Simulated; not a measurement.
## Notes on a calculation: SnPt3

**What was measured.** A cell as deposited of cubic SnPt3 (space group Pm-3m), temperature not stated, from the Crystallography Open Database (1981), has a = 4.000 Å and 16.00 Å³/atom.

The computed numbers are results of r²SCAN, scalar-relativistic (no spin polarisation) in a plane-wave PAW code at 500 eV, Γ-centred 8×8×8 mesh, 0.05 eV Gaussian smearing. The datasets are the program's generated set soft_2.

The chain of runs began from a cell as deposited in COD, expanded in volume.

The first cell, 1 % over the database's volume:

```yaml
crystal:
  lattice:
    - [4.01329, 0.00000, 0.00000]
    - [0.00000, 4.01329, 0.00000]
    - [0.00000, 0.00000, 4.01329]
  atoms:
    - { symbol: Sn, position: [0.00000, 0.00000, 0.00000] }
    - { symbol: Pt, position: [0.00000, 0.50000, 0.50000] }
    - { symbol: Pt, position: [0.50000, 0.00000, 0.50000] }
    - { symbol: Pt, position: [0.50000, 0.50000, 0.00000] }
```

The steps in volume:

```tsv
run	level	k-mesh	kind	V (Å³/atom)	P (GPa)	E − E(final) (meV/atom)	gap on the mesh (eV)
1	PBE, 420 eV	6×6×6	fixed cell	16.16	7.7	–	metal
2	PBE, 420 eV	6×6×6	fixed cell	16.99	-2.8	–	metal
3	PBE, 420 eV	6×6×6	fixed cell	16.74	0.0	–	metal
4	r²SCAN	8×8×8	fixed cell	16.74	-5.5	7.8	metal
5	r²SCAN	8×8×8	fixed cell	16.13	2.4	1.3	metal
6	r²SCAN	8×8×8	fixed cell	16.31	0.0	0.0	metal
```

The final structure (symmetry read at 0.01 Å). The structure is cubic, space group Pm-3m (No. 221). The conventional cell has a = 4.025 Å, b = 4.025 Å, c = 4.025 Å, α = 90.00°, β = 90.00°, γ = 90.00°. Sn (site symmetry m-3m) is surrounded by 12 Pt at 2.85 Å. Pt (site symmetry 4/mmm) is surrounded by 4 Sn at 2.85 Å and 8 Pt at 2.85 Å. (Shells end 15 % past the nearest neighbour.)

```csv
atom,site,symmetry,x,y,z
Sn,1a,m-3m,0.0000,0.0000,0.0000
Pt,3c,4/mm.m,0.0000,0.5000,0.5000
```

At the final geometry the gap, band path included, is zero (metallic). The equation of state gives B0 = 221 GPa and B0′ = 5.5. Against the elements' standard states, run alike and uncorrected, the formation energy is -0.43 eV/atom. 

**Against experiment.** r²SCAN gives 4.025 Å and 16.31 Å³/atom, +1.9 % in volume (+0.6 % in length) from the database's cell. The static lattice lacks zero-point motion and thermal expansion, roughly 0.3 to 0.9 % in volume at 300 K (room temperature assumed) by Grüneisen's rule, γ·3k_BT/(B0·V0) with γ of 1 to 2.5, so this level's own overestimate is larger than the figure, nearer 2.3 to 2.8 %. Spin–orbit coupling, left out, also moves the volume of such heavy elements' compounds.

No spin–orbit coupling, a notable omission for heavy elements.

Wall time of the runs with 4 atoms in the input, where recorded: PBE single point (3 runs), 0.41 to 0.43 s each; r2SCAN single point (9 runs), 1.2 to 8.3 s each. They ran on 4 threads of AMD EPYC 9R45 (Zen 5). Launch command: `dft run input.yaml --threads 4 --pin off --max-ram 7168MiB --backend cpu --events-out ev --progress --plain --runs-dir out`. The times give a sense of scale, and aren't a controlled comparison. The hosts were shared, so the times are rough. The program was a development build.
